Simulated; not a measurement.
**Debugging a calculation of Ti2O**

Someone meant to compute Ti2O with PBEsol, plane waves and PAW and wrote this input.

```yaml
crystal:
  lattice:
    - [2.9193980238, 0.0, 0.0]
    - [-1.4596990119, 2.5282728524, 0.0]
    - [0.0, 0.0, 4.713]
  atoms:
    - { symbol: Ti, position: [0.6666666667, 0.3333333333, 0.27874] }
    - { symbol: Ti, position: [0.3333333333, 0.6666666667, 0.72126] }
    - { symbol: O, position: [0.0, 0.0, 0.0] }
basis:
  ecutwfc: 90
kpoints:
  mp_grid: { grid: [18, 18, 10] }
hamiltonian:
  xc: pbesol
scf:
  occupations: { method: gaussian, width: 0.1 }
  max_iter: 71
output:
  forces: true
  stress: true
  eigenvalues: true
```

Command:

```bash
dft run input.yaml --threads 1 --pin off --max-ram 2560MiB --backend cpu --events-out ev --progress --plain --runs-dir out
```

Output, shortened (HF is the Harris–Foulkes energy, dr2 the density residual in eV):

```text
Crystal: 3 atoms, lattice volume = 34.787 Å³
Basis set: ecut = 90 eV, 67 PW (Γ), exchange–correlation on 20×20×30 points (8 copies of the dense FFT grid, shifted against one another)
Bands: 19, of which v1, the nominal top of the filled ones, is band 15 counted from 1 (14 counted from 0)
Symmetry: 12 space group operations
Space group: P-3m1 (ITA 164), of the structure as read, at distance tolerance 3.3e-5 Å
k-points: 330 of 3240
PAW frozen core: Ti, regenerated for the run's functional, and the local potential with it (the file was generated under x = pbe(κ = 0.804, μ = 0.2195), c = pbe(β = 0.0667))
PAW frozen core: O, regenerated for the run's functional, and the local potential with it (the file was generated under x = pbe(κ = 0.804, μ = 0.2195), c = pbe(β = 0.0667))
Initial density: superposition of atomic densities, corrected by the library's trained network
SCF iter   1: HF=-5317.015026 eV  Δρ=7.22e-1  dr2=1.20e2
SCF iter   2: HF=-5262.540801 eV  Δρ=4.47e-1  dr2=4.76e1
SCF iter   3: HF=-5227.777078 eV  Δρ=1.93e-2  dr2=7.33e-2
SCF iter   4: HF=-5227.891701 eV  Δρ=3.41e-3  dr2=1.12e-2
   ...
SCF iter  11: HF=-5227.885522 eV  Δρ=9.79e-5  dr2=2.66e-6
SCF iter  12: HF=-5227.885521 eV  Δρ=4.13e-5  dr2=4.76e-7
SCF iter  13: F=-5227.885521 eV  HF=-5227.885521 eV  Δρ=1.43e-5  dr2=5.73e-8
SCF 1 converged in 13 iterations: F = -5227.885521 eV  dr2 = 5.73e-8
SCF converged after 13 iterations
Free energy (F): -5227.885521 eV
E sigma→0 (E₀):  -5227.881657 eV
Entropy (-TS):   -0.007727 eV (-2.576 meV/atom)
Fermi energy:    20.676494 eV
--- Forces (eV/Å), atoms counted from 1 ---
  atom   1  Ti    -0.00000000     0.00000000   -10.21766388
  atom   2  Ti     0.00000000    -0.00000000    10.21766388
  atom   3  O      0.00000000    -0.00000000     0.00000000
--- Stress (GPa, compression-positive) ---
       34.984624       0.000000      -0.000000
        0.000000      34.984624      -0.000000
       -0.000000       0.000000     -11.626493
  P = ⅓ Tr σ = 19.4476 GPa (194.476 kbar)
```

Problem. The run converged, but its numbers aren't those of the intended crystal and state. Why?

Solution. The fault is a cutoff far under the potentials' need. The plane waves can't represent the pseudo-wavefunctions. The cure is the recommended cutoff.

Fix (which also takes the iteration limit of the reference run):

```diff
 basis:
-  ecutwfc: 90
+  ecutwfc: 420
 scf:
-  max_iter: 71
```

Result of the mended run: a pressure of 4.43 GPa, no gap. The faulty run's energy lay 94.61 eV per atom higher.

The mended run took 28 s on 1 thread of Intel(R) Xeon(R) Processor @ 2.50GHz (Skylake/Cascade Lake), on a shared host, peak memory 0.47 GiB.